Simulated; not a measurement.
**Where the states of BaSi lie**

```cif
data_structure
_symmetry_space_group_name_H-M 'Cmcm'
_symmetry_Int_Tables_number 63
_cell_length_a 4.9510
_cell_length_b 11.7870
_cell_length_c 4.0190
_cell_angle_alpha 90.000
_cell_angle_beta 90.000
_cell_angle_gamma 90.000
_cell_volume 234.54
loop_
_atom_site_label
_atom_site_type_symbol
_atom_site_symmetry_multiplicity
_atom_site_Wyckoff_symbol
_atom_site_fract_x
_atom_site_fract_y
_atom_site_fract_z
_atom_site_occupancy
Ba1 Ba 4 c 0.50000 0.35800 0.75000 1
Si1 Si 4 c 0.50000 0.05800 0.75000 1
```

The runs use the primitive cell with vectors (2.475, -5.894, 0.000), (2.475, 5.894, 0.000), (0.000, 0.000, 4.019) Å, to which the k mesh refers.

Symmetry: Cmcm, No. 63, orthorhombic system. Conventional cell: a = 4.951 Å, b = 11.787 Å, c = 4.019 Å, α = 90.00°, β = 90.00°, γ = 90.00°. Ba (site symmetry m2m) is surrounded by 7 Si at 3.34 to 3.54 Å. Around Si (site symmetry m2m) lie 2 Si at 2.43 Å.

The cell is COD entry 1526652, as deposited and not checked against the literature; nothing was relaxed.

No spin–orbit coupling, which matters for the heavy atoms here.

The calculation used DFT, PBE, all-electron LAPW, scalar-relativistic.

Settings: a Γ-centred 7×7×8 k mesh, Fermi–Dirac smearing of 0.08 eV, basis error target 1 meV/atom, no spin polarisation.

States per eV and cell, averaged over 0.4 eV, from -9.4 to 2.4 eV, with energies (bin centres) from the Fermi level; empty bins are left out. 

```tsv
E (eV)	total
-9.3	0.42
-8.9	1.71
-8.5	1.11
-8.1	0.82
-7.7	0.67
-7.3	0.58
-6.9	0.53
-6.5	0.51
-6.1	0.50
-5.7	0.50
-5.3	0.73
-4.9	1.25
-4.5	0.61
-4.1	0.05
-3.7	0.01
-3.3	0.51
-2.9	2.01
-2.5	3.14
-2.1	4.04
-1.7	0.47
-1.3	3.57
-0.9	2.87
-0.5	2.60
-0.1	0.89
0.3	2.09
0.7	3.72
1.1	3.59
1.5	1.46
1.9	2.85
2.3	3.19
```

The run behind this (4 atoms in its input) needed 94 s on one thread (processor not recorded). The program was a development build.
